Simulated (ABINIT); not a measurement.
Wanted: the native input for an ABINIT 10.8.3 (patched build) run.

```
Task                : equation of state
Functional          : LDA
Potentials or basis : JTH PAW LDA v2.0
Cutoff              : 599 eV
k mesh              : 12 × 12 × 12
Occupations         : fermi-dirac, width 0.05 eV
Spin                : no spin polarisation
Fine-grid cutoff    : 1197.3 eV
```

Crystal: Zn.

```
Zn
1.0
     0.00000    1.96478    1.96478
     1.96478    0.00000    1.96478
     1.96478    1.96478    0.00000
Zn
1
Cartesian
  0.0000 0.0000 0.0000
```

This isn't the form of Zn at room conditions, which is hcp.

One way to write it, as run:

run.abi

```
# Datasets: one volume each
ndtset 7
getwfk -1
scalecart1 3*0.9795861087
scalecart2 3*0.9864848297
scalecart3 3*0.9932883884
scalecart4 3*1.0000000000
scalecart5 3*1.0066227096
scalecart6 3*1.0131594038
scalecart7 3*1.0196128224

# Pseudopotentials
pp_dirpath "./"
pseudos "Zn.LDA_PW-JTH.xml"

# Structure
acell 3*1.0 Angstrom
rprim
     0.0000000000     1.9647760000     1.9647760000
     1.9647760000     0.0000000000     1.9647760000
     1.9647760000     1.9647760000     0.0000000000
ntypat 1
znucl 30
natom 1
typat 1
xred
     0.0000000000     0.0000000000     0.0000000000

# Plane-wave basis
ecut 22.0
pawecutdg 44.0

# k points
kptopt 1
ngkpt 12 12 12
nshiftk 1
shiftk 0.0 0.0 0.0

# Exchange and correlation
ixc 7

# Bands and occupations
nband 10
occopt 3
tsmear 0.05 eV

# SCF cycle
nstep 100
tolvrs 1.0e-9

# Output
iomode 3
prtwf 1
prtden 0
prteig 0
prtebands 0
enunit 1
```

Potentials or basis: JTH PAW LDA v2.0.

Launch:

```bash
$ abinit run.abi > log 2>&1
```

It gave:

```yaml
Equilibrium_volume: "13.47 Å³/atom (rough: see the caveat)"
Bulk_modulus: 99 GPa (rough)
```

Caveat: pressures at fixed basis lie under the slope of the energies; the minimum lies near or beyond the end of the volumes run.

Wall time 110 s on 1 thread of Arm Neoverse V1, on a shared host, peak memory 0.11 GiB.
